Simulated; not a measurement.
# ZrO₂ (Fm-3m), random displacements

These are results of DFT PBE, scalar-relativistic, plane waves, PAW, not measurements. The runs took a 420 eV cutoff, a Γ-centred 6×6×6 mesh and Gaussian smearing (0.05 eV). No spin polarisation. Energies are free energies at this smearing, counted from the undisturbed cell; pressure is positive in compression.

The undisturbed cell (as given, not relaxed at this level; this fluorite-type form isn't the usual structure):

```xyz
12
Lattice="5.0700 0.0000 0.0000 0.0000 -5.0700 0.0000 0.0000 0.0000 -5.0700" Properties=species:S:1:pos:R:3 pbc="T T T"
Zr    0.0000   -2.5350   -2.5350
Zr    2.5350    0.0000   -2.5350
Zr    2.5350   -2.5350    0.0000
Zr    0.0000    0.0000    0.0000
O     1.2675   -1.2675   -1.2675
O     3.8025   -3.8025   -1.2675
O     3.8025   -1.2675   -3.8025
O     1.2675   -3.8025   -3.8025
O     3.8025   -3.8025   -3.8025
O     1.2675   -1.2675   -3.8025
O     1.2675   -3.8025   -1.2675
O     3.8025   -1.2675   -1.2675
```

The atoms are displaced (Å, in the unstrained cell):

```csv
atom,ux,uy,uz
Zr1,0.007,-0.131,0.072
Zr2,-0.051,0.070,-0.200
Zr3,0.186,0.166,0.057
Zr4,-0.205,-0.036,0.405
O5,0.013,-0.319,-0.256
O6,-0.234,-0.118,-0.082
O7,-0.007,-0.062,-0.006
O8,0.216,0.096,-0.292
O9,-0.129,0.180,0.290
O10,0.380,0.210,0.075
O11,-0.161,-0.136,0.005
O12,-0.014,0.081,-0.066
```

Strain (Voigt, engineering shear): (-0.0465, -0.0431, -0.0394, -0.0203, 0.1455, 0.0302).

(1) What are the energy change, the stress and the forces?

## Answers

(1) ΔE = 1106.4 meV/atom; stress (xx, yy, zz, yz, xz, xy; compression positive) (87.54, 89.62, 73.13, 9.92, -11.29, 22.13) GPa; gap on the mesh 1.50 eV.
```
atom Fx (eV/Å) Fy Fz
 Zr1       1.99  -0.01    2.69
 Zr2      -3.26   3.46   12.79
 Zr3      -1.47  -2.75   -5.87
 Zr4       8.98   4.95  -10.36
  O5       1.56   1.69    4.27
  O6       2.88   1.60    4.29
  O7       3.60  -3.81    2.32
  O8      -4.76  -2.03    2.68
  O9       3.19   1.07   -5.60
 O10     -11.53  -3.76   -6.73
 O11      -2.34  -1.39   -0.93
 O12       1.15   0.98    0.45
```

Cost: 1 run of about 1.2 core-minutes, on Arm Neoverse V2 (shared hosts).